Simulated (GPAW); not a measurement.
Crystal: TiO.

```xyz
2
Lattice="3.0310 0.0000 0.0000 -1.5155 2.6249 0.0000 0.0000 0.0000 3.2377" Properties=species:S:1:pos:R:3 pbc="T T T"
Ti    1.5155    0.8750    0.0000
O     0.0000    0.0000    1.6188
```

- Program: GPAW 26.7.0
- Task: relaxation of cell and atoms
- Functional: LDA
- Potentials or basis: the program's PAW data sets (release 1.2.1) made for this functional
- Cutoff: 800 eV
- Basis: pw
- k mesh: 10 × 10 × 8
- Occupations: fermi-dirac, width 0.05 eV
- Spin: no spin polarisation

At the start: pressure -45.0 GPa; volume 12.88 Å³/atom.

How do energy, volume and symmetry change on relaxing?

Over 7 steps the energy falls by 739.1 meV/atom and the volume is 9.19 Å³/atom (-28.6 %); space group P-6m2 (No. 187, to 0.05 Å).

Step by step:
```
step  energy change (eV)  largest force (eV/Å)  pressure (GPa)  volume (Å³)
   1              0.0000                0.0000          -44.96        25.76
   2             -0.5413                0.0000          -41.32        23.84
   3             -1.4573                0.0000           -8.83        18.99
   4             -1.4723                0.0000            4.64        18.09
   5             -1.4770                0.0000            0.30        18.35
   6             -1.4775                0.0000            0.14        18.37
   7             -1.4783                0.0000           -0.03        18.39
```

Final structure:
```cif
data_structure
_symmetry_space_group_name_H-M 'P 1'
_symmetry_Int_Tables_number 1
_cell_length_a 2.7686
_cell_length_b 2.7686
_cell_length_c 2.7702
_cell_angle_alpha 90.000
_cell_angle_beta 90.000
_cell_angle_gamma 120.000
_cell_volume 18.39
loop_
_atom_site_label
_atom_site_type_symbol
_atom_site_fract_x
_atom_site_fract_y
_atom_site_fract_z
_atom_site_occupancy
Ti1 Ti 0.66667 0.33333 0.00000 1
O1 O 0.00000 0.00000 0.50000 1
```

Caveat: the real-space grid changes only in steps as the cell moves; the volume moved by over 15 % at a fixed basis, so the end points are rough; the volume moved by -29 % from the deposited cell, more than functionals usually miss.

Run time: the LDA cell relaxation behind this (2 atoms in its input) needed 3.1 min of wall time on one thread of Intel Xeon Platinum 8375C (Ice Lake). The host was shared with other jobs, which can slow a run.
